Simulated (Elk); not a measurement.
# Fe: Kohn–Sham core eigenvalues

```
CELL_PARAMETERS angstrom
2.41537 0.00000 0.00000
1.20126 2.35867 0.00000
0.00726 -0.00016 4.27309
ATOMIC_POSITIONS crystal
Fe 0.86300 0.77052 0.75000
Fe 0.13700 0.22948 0.25000
```

Atoms are numbered in the order listed.

The cell is the one relaxed in the Materials Project (mp-1271198), not relaxed further here; entries there can be hypothetical.

Runs of this kind can end on a higher state of the open shell or of the magnetic order, so this needn't be the ground state of the method.

Computed with DFT, PBE, all-electron APW+lo, Dirac cores, scalar-relativistic bands (Elk 11.2.3 with local patches).

Numerical set-up: a Γ-centred 15×14×8 k mesh, Fermi–Dirac smearing of 0.0272 eV, R·Kmax = 8 on the mean sphere radius, lmax = 10, spin-polarised from start moments Fe1 up, Fe2 up, ending with a cell moment of 5.02 μB; no run of a second program bears this one out, and levels, gaps and moments can depend on Elk's basis and start.

Levels are Kohn–Sham eigenvalues in eV below the Fermi level. Cores are solved by the Dirac equation on point nuclei, without Breit or QED terms; the bands are scalar-relativistic. These are initial-state values: measured binding energies are usually larger (except deep s levels of the heaviest atoms), while splittings and shifts carry over better.

Fe1 (sphere radius 2.10 bohr, 24.32 e inside): 1s 6990.4, 2s 812.34, 2p1/2 699.45, 2p3/2 686.96

**Question.** What are the spin–orbit splittings of the core shells of Fe1?

**Answer.** 2p 12.5 eV.

A run of the Elk calculation behind this (2 atoms in its input) took 21 min (wall time) on one thread of Intel Xeon 6975P-C (Granite Rapids). Command: `OMP_NUM_THREADS=1 elk`. The host was shared with other jobs, which can slow a run.
